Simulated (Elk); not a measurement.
# MgO in Elk: the effect of functional

Crystal: MgO.

```
Mg O
1.0
     2.93802    0.00000    0.00000
    -1.46901    2.54440    0.00000
     0.00000    0.00000    2.67968
Mg O
1 1
Direct
  0.00000 0.00000 0.00000
  0.33333 0.66667 0.50000
```

Measurements of this composition are mostly on another form, of space group No. 225.

Alike in all runs:

| Quantity | Value |
| --- | --- |
| Program | Elk 11.2.3 (patched build) |
| Task | band structure |
| Potentials or basis | APW+lo |
| rgkmax | 8 |
| k mesh | 10 × 10 × 10 |
| Occupations | fermi-dirac, width 0.05 eV |
| Spin | no spin polarisation |

```csv
functional,gap on the mesh (eV)
PBE,3.03
LDA,2.96
PBEsol,2.94
TB-mBJ,?
```

Task: What does the run with functional TB-mBJ give?

Result: gap on the mesh 5.42 eV.

Caveats: this is a model potential without an energy functional, so only levels have meaning (some runs).

Run times: 4 timed runs behind this (inputs of 2 atoms) took 52 s to 4.8 min of wall time each, on 2 threads of Arm Neoverse N1 or Arm Neoverse V1. The hosts were shared, so the times are rough.
